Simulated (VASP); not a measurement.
Input of a VASP 6.6.1 run:

File INCAR:

```
SYSTEM = Fe
  ALGO = Normal
  EDIFF = 1E-7
  EDIFFG = -0.002
  ENCUT = 520
  GGA = PE
  IBRION = 2
  ISIF = 3
  ISMEAR = 0
  LASPH = .True.
  LCHARG = .False.
  LREAL = .False.
  LWAVE = .False.
  NELM = 60
  NSW = 80
  PREC = Accurate
  SIGMA = 0.1
```

Contents of KPOINTS:

```
k-points
0
Gamma
  20 20 20
  0 0 0
```

POSCAR

```
Fe
1.0
   -1.4430000000      1.4430000000      1.4430000000
    1.4430000000     -1.4430000000      1.4430000000
    1.4430000000      1.4430000000     -1.4430000000
Fe
1
Direct
    0.0000000000      0.0000000000      0.0000000000
```

Potentials or basis: VASP PAW PBE potentials, release 64 (Fe).

Run with:

```bash
$ cat potpaw_PBE.64/Fe/POTCAR > POTCAR
$ mpirun -np 1 vasp_std > vasp.out
```

(1) Predict the band gap on the k mesh.

(2) What does it give for the relaxed volume?

(3) What does it give for the relaxed cell?

(4) Estimate the space group after relaxing (to 0.05 Å).

Answers

(1) none (metal or under the smearing width).

(2) 10.47 Å³/atom.

(3) a = 2.387 Å, b = 2.387 Å, c = 2.387 Å, α = 109.47°, β = 109.47°, γ = 109.47°.

(4) Im-3m (No. 229).

Caveat: the volume moved by -13 % from the deposited cell, more than functionals usually miss; the run has no spin polarisation.

Cost: the PBE cell relaxation behind this took 84 s (wall time) on one MPI rank of Intel Xeon Platinum 8259CL (Skylake/Cascade Lake). The host was shared with other jobs, which can slow a run.
